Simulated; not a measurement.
YAu, DFT, LDA, PAW with the program's default frozen-core files, scalar-relativistic, run on 1 thread of Arm Neoverse V1 on a shared host.

The cell comes from COD entry 1510318, which wasn't checked; take it as a given geometry. The listed cell was then made from it by scaling, straining or moving an atom.

Command: `dft run input.yaml --threads 1 --pin off --max-ram 3072MiB --backend cpu --events-out ev --progress --plain --runs-dir out`

```yaml
crystal:
  lattice:
    - [3.559, -0.03559, -0.03559]
    - [-0.03559, 3.559, -0.03559]
    - [-0.03559, -0.03559, 3.559]
  atoms:
    - { symbol: "Y", position: [0.5, 0.5, 0.5] }
    - { symbol: Au, position: [0.0, 0.0, 0.0] }
kpoints:
  mp_grid: { grid: [10, 10, 10] }
scf:
  occupations: { method: fermi_dirac, width: 0.05 }
hamiltonian:
  xc: lda
  pseudopotentials: { kind: paw }
output:
  forces: true
  stress: true
  eigenvalues: true
  efg: { contact_densities: true }
  write_density: true
  write_potential: true
  elf: true
  volumetric_format: npy
```

**Question.** How large is the problem that the program sets up?

**Answer.** 116 irreducible k-points, 883 plane waves at Γ, 19 bands.

**Question.** About how long does it take, and how much memory does it use?

**Answer.** 7.5 s of wall time for 6 SCF iterations, with a peak of 0.43 GiB. Times on shared machines scatter by tens of per cent.

**Question.** And the same cell and mesh by crystal-made all-electron datasets, asked for forces, stress, eigenvalues, efg, on the same hardware?

**Answer.** 19 s, peak memory 0.62 GiB.
